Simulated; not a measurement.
Crystal: RbBr.

```
CELL_PARAMETERS angstrom
4.12608 0.00000 0.00000
0.00000 4.12608 0.00000
0.00000 0.00000 4.12608
ATOMIC_POSITIONS crystal
Rb 0.00000 0.00000 0.00000
Br 0.50000 0.50000 0.50000
```

The cell comes from a database or a generator and needn't be the stable form of this composition.

| Quantity | Value |
| --- | --- |
| Program | unnamed code |
| Task | relaxation of cell and atoms |
| Functional | RPBE |
| Potentials or basis | built-in PAW |
| Cutoff | 420 eV (not typed: the program's choice for these potentials) |
| k mesh | 7 × 7 × 7 |
| Occupations | fermi-dirac, width 0.05 eV |
| Spin | no spin polarisation |

At the start: volume 35.12 Å³/atom.

Q: Where does the relaxation end?

A: It ends after 5 steps and the volume is 41.23 Å³/atom (+17.4 %); space group Pm-3m (No. 221, to 0.05 Å).

The path:
```csv
step,energy change (eV),largest force (eV/Å),volume (Å³)
1,0.0000,0.0000,70.24
2,-0.0513,0.0000,74.70
3,-0.0799,0.0000,80.77
4,-0.0814,0.0000,82.46
5,-0.0816,0.0000,82.46
```

Final structure:
```xyz
2
Lattice="4.3526 0.0000 0.0000 0.0000 4.3526 0.0000 0.0000 0.0000 4.3526" Properties=species:S:1:pos:R:3 pbc="T T T"
Rb    0.0000    0.0000    0.0000
Br    2.1763    2.1763    2.1763
```

Caveat: the volume moved by over 15 %; the plane-wave basis is chosen anew once the cell has moved, so the energies of steps on either side of that aren't comparable; the PAW data sets come from PBE, with cores solved anew for the run's functional, which leaves a small shift of forces and pressure.

The RPBE cell relaxation behind this (2 atoms in its input) took 3.4 s of wall time on 2 threads of Arm Neoverse V2, with a peak memory of 0.32 GiB. Command: `dft run input.yaml --threads 2 --pin off --max-ram 5632MiB --backend cpu --events-out ev --progress --plain --runs-dir out`. The host was shared with other jobs. The program was a development build.
